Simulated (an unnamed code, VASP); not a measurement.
# Two plane-wave programs on H

```
CELL_PARAMETERS angstrom
2.64964 0.00000 0.00000
0.00000 2.64964 0.00000
0.00000 0.00000 0.98049
ATOMIC_POSITIONS crystal
H 0.00000 0.00000 0.50000
```

Alike in both runs: task relaxation of cell and atoms; functional PBE; k mesh 10 × 10 × 26; occupations fermi-dirac, width 0.05 eV; no spin polarisation.

|  | VASP | unnamed code |
| --- | --- | --- |
| version | VASP 6.6.1 | unnamed code |
| potentials or method | VASP PAW PBE potentials, release 64 (H) | unnamed-code PAW |
| plane-wave cutoff (eV) | 900 | 420 |
| valence electrons in the cell | 1 | 1 |

VASP gave:

| Item | Value |
| --- | --- |
| gap on the k mesh at the Fermi level, each at its own relaxed structure (eV) | none |
| relaxed volume (Å³/atom) | 11.15 |
| relaxed cell length with the largest relative difference (Å) | 3.363 |
| energy change over the relaxation (meV/atom) | -19 |

Estimate the unnamed code's values.

gap on the k mesh at the Fermi level, each at its own relaxed structure (eV): none; relaxed volume (Å³/atom): 11.49; relaxed cell length with the largest relative difference (Å): 3.413; energy change over the relaxation (meV/atom): -20.

A gap of «none» marks a metal or a gap that the smearing closes.

Caveats: the volume moved by over 15 %; the plane-wave basis is chosen anew once the cell has moved, so the energies of steps on either side of that aren't comparable (unnamed code).

Cost of the runs:

|  | VASP | unnamed code |
| --- | --- | --- |
| wall time | not given | 11 s |
| run on | 1 core | 2 threads |
| processor | AMD EPYC 9R45 (Zen 5) | Arm Neoverse V2 |
| launch command | `mpirun -np 1 vasp_std > vasp.out` | `dft run input.yaml --threads 2 --pin off --max-ram 5632MiB --backend cpu --events-out ev --progress --plain --runs-dir out` |

Each time is that of a single run on a host shared with other jobs, which can slow it. The unnamed code's time covers its whole relaxation, of 17 steps. The unnamed code was a development build. These times show the scale of the cost.
